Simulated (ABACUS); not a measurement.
# MnSe (F-43m) in ABACUS: notebook, part 2 of 2

ABACUS 3.10.1. Earlier steps stand in the parts before.

**3. Relaxation of cell and atoms, SCAN, collinear spin, ferromagnetic start**

run_abacus.py reads:

```python
"""Relaxation by an ASE optimiser with ABACUS as a small file-based calculator."""
import re
import subprocess
import numpy as np
from ase.calculators.calculator import Calculator, all_changes
from ase.filters import FrechetCellFilter
from ase.io import read
from ase.optimize import BFGS
from ase.stress import full_3x3_to_voigt_6_stress
from ase.units import Bohr, GPa

atoms = read("MnSe.cif")
atoms = atoms[(-atoms.numbers).argsort(kind="stable")]  # ABACUS lists atoms element by element
pseudo = {'Se': 'Se_ONCV_PBE-1.2.upf', 'Mn': 'Mn_ONCV_PBE-1.2.upf'}
orbital = {}
magmoms = [0.0, 4.0]
kmesh = [5, 5, 5]
params = {
    'suffix': 'MnSe',
    'calculation': 'scf',
    'basis_type': 'pw',
    'pseudo_dir': './',
    'symmetry': 1,
    'dft_functional': 'scan',
    'ecutwfc': 112,
    'pseudo_rcut': 10,
    'nspin': 2,
    'nbands': 17,
    'ks_solver': 'dav',
    'smearing_method': 'fd',
    'smearing_sigma': 0.00367493,
    'scf_thr': 1e-08,
    'scf_nmax': 100,
    'mixing_type': 'broyden',
    'mixing_beta': 0.4,
    'cal_force': 1,
    'cal_stress': 1,
    'mixing_tau': 1,
    'kpar': 4,
}

def write_input(atoms):
    symbols = atoms.get_chemical_symbols()
    elements = list(dict.fromkeys(symbols))
    lines = ["ATOMIC_SPECIES"] + [f"{e} {atoms.get_masses()[symbols.index(e)]:.4f} {pseudo[e]}" for e in elements]
    if orbital:
        lines += ["", "NUMERICAL_ORBITAL"] + [orbital[e] for e in elements]
    lines += ["", "LATTICE_CONSTANT", f"{1 / Bohr:.10f}", "", "LATTICE_VECTORS"]
    lines += [" ".join(f"{x:.10f}" for x in v) for v in atoms.cell]
    lines += ["", "ATOMIC_POSITIONS", "Direct"]
    for e in elements:
        lines += ["", e, "0.0", str(symbols.count(e))]
        for i, p in enumerate(atoms.get_scaled_positions(wrap=False)):
            if symbols[i] == e:
                mag = "" if magmoms is None else " mag " + " ".join(str(x) for x in (magmoms[i] if isinstance(magmoms[i], list) else [magmoms[i]]))
                lines.append(" ".join(f"{x:.10f}" for x in p) + " 1 1 1" + mag)
    open("STRU", "w").write("\n".join(lines) + "\n")
    open("KPT", "w").write("K_POINTS\n0\nGamma\n%d %d %d 0 0 0\n" % tuple(kmesh))
    open("INPUT", "w").write("INPUT_PARAMETERS\n" + "".join(f"{k:<20s}{v}\n" for k, v in params.items()))

class Abacus(Calculator):
    implemented_properties = ["energy", "free_energy", "forces", "stress"]

    def calculate(self, atoms=None, properties=("energy",), system_changes=all_changes):
        super().calculate(atoms, properties, system_changes)
        write_input(self.atoms)
        subprocess.run(['mpirun', '-np', '4', 'abacus'], check=True)
        log = open("OUT.MnSe/running_scf.log").read()
        if "charge density convergence is achieved" not in log:
            raise RuntimeError("SCF not converged")
        rows = lambda title, n: np.array([l.split()[-3:] for l in log.split(title)[-1].split("\n")[2:2 + n]], float)
        energy = float(re.findall(r"FINAL_ETOT_IS (\S+)", log)[-1])
        stress = -rows("TOTAL-STRESS", 3) / 10 * GPa  # ABACUS prints kbar, compression positive
        self.results = dict(energy=energy, free_energy=energy, forces=rows("TOTAL-FORCE", len(self.atoms)), stress=full_3x3_to_voigt_6_stress(stress))

atoms.calc = Abacus()
opt = BFGS(FrechetCellFilter(atoms), logfile="opt.log", trajectory="relax.traj")
print("optimiser converged:", opt.run(fmax=0.02, steps=60))
```

MnSe.cif reads:

```cif
data_MnSe
_cell_length_a 4.11536147
_cell_length_b 4.11536147
_cell_length_c 4.11536147
_cell_angle_alpha 60.00000000
_cell_angle_beta 60.00000000
_cell_angle_gamma 60.00000000
_space_group_name_H-M_alt 'P1'
_space_group_name_Hall 'P 1'
_space_group_IT_number 1
loop_
_space_group_symop_operation_xyz
'x,y,z'
loop_
_atom_site_label
_atom_site_type_symbol
_atom_site_symmetry_multiplicity
_atom_site_Wyckoff_symbol
_atom_site_fract_x
_atom_site_fract_y
_atom_site_fract_z
_atom_site_occupancy
Se1 Se 1 a 0.7500000000 0.7500000000 0.7500000000 1
Mn1 Mn 1 a 0.0000000000 0.0000000000 0.0000000000 1
```

Potentials or basis: SG15 ONCV 1.2 PBE, plane waves.

The run is started by

```console
$ OMP_NUM_THREADS=1 python run_abacus.py > log
```

running log:

```text
ABACUS v3.10.1

               Atomic-orbital Based Ab-initio Computation at UStc

 ------------------------------------------------------------------------------------

 READING GENERAL INFORMATION
                           global_out_dir = OUT.MnSe/
                           global_in_card = INPUT
                               pseudo_dir = ./
                              orbital_dir =
                                    DSIZE = 4
                                    GSIZE = 1

 READING UNITCELL INFORMATION
                                    ntype = 2
                  lattice constant (Bohr) = 1.88973
              lattice constant (Angstrom) = 1

 READING ATOM TYPE 1
[... 514 lines left out ...]

SPIN DOWN :
 1/3 kpoint (Cartesian) = 0.0000 0.0000 0.0000 (7119 pws)
       1       -74.3598     0.00800000
       2       -40.8171     0.00800000
       3       -40.8171     0.00800000
       4       -40.8171     0.00800000
       5       -7.56194     0.00800000
       6        3.79237     0.00800000
[... 9 lines left out ...]
      16        13.3538    3.20779e-60
[... 26 lines left out ...]
       5       -7.09632      0.0640000
       6        1.76760      0.0640000
[... 9 lines left out ...]
      16        14.1520    2.99278e-66
      17        14.2684    2.91983e-67

------------------------------------------------------------------------------------------
 TOTAL-FORCE (eV/Angstrom)
------------------------------------------------------------------------------------------
                       Se1         0.0000000000         0.0000000000         0.0000000000
                       Mn1         0.0000000000         0.0000000000         0.0000000000
------------------------------------------------------------------------------------------

----------------------------------------------------------------
 TOTAL-STRESS (KBAR)
----------------------------------------------------------------
         0.1310363398        -0.0000000000        -0.0000000000
         0.0000000000         0.1310363398        -0.0000000000
        -0.0000000000        -0.0000000000         0.1310363398
----------------------------------------------------------------
 TOTAL-PRESSURE: 0.131036 KBAR

 --------------------------------------------
 !FINAL_ETOT_IS -2967.7625074002853580 eV
 --------------------------------------------
```

STRU:

```text
ATOMIC_SPECIES
Se 78.9710 Se_ONCV_PBE-1.2.upf
Mn 54.9380 Mn_ONCV_PBE-1.2.upf

LATTICE_CONSTANT
1.8897261258

LATTICE_VECTORS
4.2013355666 0.0000000000 -0.0000000000
2.1006677833 3.6384633305 -0.0000000000
2.1006677833 1.2128211102 3.4303761255

ATOMIC_POSITIONS
Direct

Se
0.0
1
0.7500000000 0.7500000000 0.7500000000 1 1 1 mag 0.0

Mn
0.0
1
0.0000000000 -0.0000000000 0.0000000000 1 1 1 mag 4.0
```

It took 4.2 min on 4 MPI ranks of Intel Xeon 6975P-C (Granite Rapids), shared host; peak memory 0.88 GiB.

What came out:

```
Free energy                            : -2967.7625 eV
Relaxed volume                         : 26.22 Å³/atom
Relaxed cell                           : a = 4.201 Å, b = 4.201 Å, c = 4.201 Å, α = 60.00°, β = 60.00°, γ = 60.00°
Space group after relaxing (to 0.05 Å) : F-43m (No. 216)
Energy gained by relaxing              : 17.9 meV/atom
Ionic steps                            : 4
Pressure after relaxing                : 0.0 GPa
Band gap on the k mesh                 : 0.84 eV, direct
Net moment                             : 5.00 μB per cell
Absolute moment                        : 5.00 μB per cell
```

The path:
| step | energy change (eV) | largest force (eV/Å) | pressure (GPa) | volume (Å³) |
| --- | --- | --- | --- | --- |
| 1 | 0.0000 | 0.0000 | 3.77 | 49.28 |
| 2 | -0.0130 | 0.0000 | 2.93 | 49.90 |
| 3 | -0.0355 | 0.0000 | 0.21 | 52.24 |
| 4 | -0.0357 | 0.0000 | 0.01 | 52.44 |

Final structure:
```cif
data_structure
_symmetry_space_group_name_H-M 'P 1'
_symmetry_Int_Tables_number 1
_cell_length_a 4.2013
_cell_length_b 4.2013
_cell_length_c 4.2013
_cell_angle_alpha 60.000
_cell_angle_beta 60.000
_cell_angle_gamma 60.000
_cell_volume 52.44
loop_
_atom_site_label
_atom_site_type_symbol
_atom_site_fract_x
_atom_site_fract_y
_atom_site_fract_z
_atom_site_occupancy
Se1 Se 0.75000 0.75000 0.75000 1
Mn1 Mn 0.00000 0.00000 0.00000 1
```

Levels at points of the mesh, in eV from the valence-band top:
Spin up:
```
           k point  band 10  band 11  band 12  band 13  band 14  band 15  band 16  band 17
(0.00, 0.00, 0.00)    -4.07     0.00     0.00     0.00     0.84     5.84     5.84     5.84
```
Spin down:
```
           k point  band 4  band 5  band 6  band 7  band 8  band 9  band 10  band 11  band 12  band 13
(0.00, 0.00, 0.00)  -47.12  -13.86   -2.51   -2.51   -2.51    2.10     2.35     2.35     4.39     4.39
```

Caveat: the potentials were made for another functional, which shifts forces and pressure; an odd mesh through Γ misses points on the zone boundary, where band edges often lie; a cell with one magnetic atom can't hold antiferromagnetic order, which such compounds often take. Zero-point motion and thermal expansion aren't in these numbers.
